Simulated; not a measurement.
This script drives the program, Python API.

Script `run_kconv.py`:
```python
'''Convergence of InAs with the k-point mesh.'''

import csv

import dft
import numpy as np

vectors = np.array([
    [4.3114, 0.0, 0.0],
    [-2.1557, 3.733782, 0.0],
    [0.0, 0.0, 7.088786],
])
crystal = (
    dft.Lattice.of(vectors)
    .atom('In', (2 / 3, 1 / 3, 0.500588))
    .atom('In', (1 / 3, 2 / 3, 0.000588))
    .atom('As', (2 / 3, 1 / 3, 0.874912))
    .atom('As', (1 / 3, 2 / 3, 0.374912))
)

calc = (
    crystal.calculation()
    .functional('r2scan')
    .basis(600)
    .occupations('Fixed')  # no smearing
)

rows = []
for value in [1.0, 0.6, 0.4, 0.3]:
    report = calc.kpoints(spacing=value).run(threads=1, pin='off').report
    rows.append((value, report['free_energy_ev'] / len(report['lattice']['sites']), report['n_iterations'], report['n_kpoints']))

with open('kconv.csv', 'w', newline='') as handle:
    writer = csv.writer(handle)
    writer.writerow(['spacing (1/A)', 'F/atom (eV)', 'iterations', 'k-points'])
    writer.writerows([round(v, 5) if isinstance(v, float) else v for v in row] for row in rows)

# the last row is the reference
for row in rows[:-1]:
    shift = 1000 * (row[1] - rows[-1][1])
    print(f'{row[0]}: {shift:+.2f} meV/atom' + ('  (within 2 meV)' if abs(shift) < 2 else ''))
```

It is started by `python run_kconv.py`. Estimate its wall time and peak memory on 1 thread of Arm Neoverse V2 (shared host).

It took about 26 s, with a peak of 0.65 GiB, for 4 runs of the engine.

Running `python run_kconv.py` prints:
```text
1.0: +437.32 meV/atom
0.6: +103.76 meV/atom
0.4: +6.74 meV/atom
```

It writes `kconv.csv`:
```csv
spacing (1/A),F/atom (eV),iterations,k-points
1.0,-5238.13942,8,2
0.6,-5238.47297,7,6
0.4,-5238.57,7,10
0.3,-5238.57674,7,14
```

The structure comes from a database of computed cells and needn't be a stable or known phase. Shifts are counted from the finest mesh, which is itself no proven limit.
